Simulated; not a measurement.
# GaN: the effect of functional

The system is GaN.

```
CELL_PARAMETERS angstrom
3.11508 0.00000 0.00000
-1.55754 2.69774 0.00000
0.00000 0.00000 5.06054
ATOMIC_POSITIONS crystal
Ga 0.66667 0.33333 0.50000
Ga 0.33333 0.66667 0.00000
N 0.66667 0.33333 0.87500
N 0.33333 0.66667 0.37500
```

The cell isn't the ideal one: volume scaled by 0.94.

Alike in all runs:

| Quantity | Value |
| --- | --- |
| Program | unnamed code |
| Task | single point |
| Potentials or basis | all-electron LAPW, scalar-relativistic |
| Cutoff | 413 eV (chosen from the basis error) |
| Basis error allowed | 0.002 eV/atom |
| k mesh | 10 × 10 × 5 |
| Occupations | fermi-dirac, width 0.05 eV |
| Spin | no spin polarisation |

```csv
functional,gap on the mesh (eV),pressure (GPa),largest force (eV/Å)
LDA,2.40,8.8,0.14
PBEsol,2.33,14.7,0.15
r2SCAN,?,?,?
```

Problem. What does the run with functional r2SCAN give?

Solution. gap on the mesh 2.84 eV; pressure 15.4 GPa; largest force 0.16 eV/Å.

Runs at the PBE level aren't shown here.

Wall-clock times with 4 atoms in the input: PBEsol single point, 22 s; LDA single point, 23 s; r2SCAN single point, 27 s. They ran on 2 threads of Arm Neoverse V2. Each time covers all that its run computed. The hosts were shared, and the program was a development build.
